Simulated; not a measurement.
The system is CsMg3.

```
Cs Mg
1.0
     3.75260    0.00000    0.00000
     0.00000    4.90076    0.00000
     0.00000    0.00000    8.43452
Cs Mg
1 3
Cartesian
  1.8763 0.0000 1.1605
  1.8763 2.4504 6.3178
  0.0000 2.4504 3.7886
  0.0000 0.0000 5.6021
```

The cell comes from a database or a generator and needn't be the stable form of this composition.

```yaml
Program: an electronic-structure code
Task: relaxation of cell and atoms
Functional: PBE
Potentials_or_basis: built-in PAW
Cutoff: "420 eV (not typed: the program's choice for these potentials)"
k_mesh: 7 × 6 × 3
Occupations: fermi-dirac, width 0.05 eV
Spin: no spin polarisation
```

At the start: volume 38.78 Å³/atom.

Q: How do energy, volume and symmetry change on relaxing?

A: It ends after 9 steps and the volume is 37.40 Å³/atom (-3.5 %); space group Pmm2 (No. 25, to 0.05 Å).

The path:
```tsv
step	energy change (eV)	largest force (eV/Å)	volume (Å³)
1	0.0000	0.0750	155.12
2	-0.0120	0.0490	155.18
3	-0.0285	0.0705	154.77
4	-0.0816	0.0521	152.56
5	-0.0854	0.0252	150.34
6	-0.0863	0.0035	150.01
7	-0.0863	0.0034	149.38
8	-0.0864	0.0004	149.62
9	-0.0863	0.0004	149.62
```

Final structure:
```xyz
4
Lattice="3.4603 0.0000 0.0000 0.0000 5.1560 0.0000 0.0000 0.0000 8.3860" Properties=species:S:1:pos:R:3 pbc="T T T"
Cs    1.7301    0.0000    1.1403
Mg    1.7301    2.5780    6.3546
Mg    0.0000    2.5780    3.7377
Mg    0.0000    0.0000    5.5394
```

Caveat: the plane-wave basis is chosen anew once the cell has moved, so the energies of steps on either side of that aren't comparable.

Cost: the PBE cell relaxation behind this (4 atoms in its input) took 68 s of wall time on 2 threads of Arm Neoverse V1, with a peak memory of 0.43 GiB. Launch command: `dft run input.yaml --threads 2 --pin off --max-ram 5632MiB --backend cpu --events-out ev --progress --plain --runs-dir out`. The host was shared, so the time is rough. The program was a development build.
